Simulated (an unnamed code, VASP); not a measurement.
# Two plane-wave programs on V

```xyz
1
Lattice="0.0000 1.9102 1.9102 1.9102 0.0000 1.9102 1.9102 1.9102 0.0000" Properties=species:S:1:pos:R:3 pbc="T T T"
V     0.0000    0.0000    0.0000
```

Alike in both runs: functional PBE; k mesh 8 × 8 × 8; occupations gaussian, width 0.1 eV; no spin polarisation.

The unnamed code relaxed the structure, and its values are those at the end. VASP's run is a single point on that final structure, the one shown.

|  | VASP | unnamed code |
| --- | --- | --- |
| version | VASP 6.6.1 | unnamed code |
| potentials or method | VASP PAW PBE potentials, release 64 (V_sv) | scalar-relativistic, plane waves, PAW |
| plane-wave cutoff (eV) | 520 | 420 |
| valence electrons in the cell | 13 | 13 |

```csv
,VASP,unnamed code,unnamed code less VASP
gap on the k mesh at the Fermi level (eV),none,none,-
pressure (GPa),0.1,-0.1,-0.18
```

A gap of «none» marks a metal or a gap that the smearing closes. With one functional, cell and mesh, what is left measures potentials, basis and numerics.

Cost of the runs:

|  | unnamed code | VASP |
| --- | --- | --- |
| wall time | 1.6 s | not given |
| run on | 2 threads | 1 core |
| processor | Arm Neoverse V1 | Intel Xeon Platinum 8259CL (Skylake/Cascade Lake) |
| launch command | `dft run input.yaml --threads 2 --pin off --max-ram 5120MiB --backend cpu --events-out ev --progress --plain --runs-dir out` | `mpirun -np 1 vasp_std > vasp.out` |

Each time is that of a single run on a shared host, so it is rough. The unnamed code's time covers its whole relaxation, of 5 steps. The unnamed code was a development build.
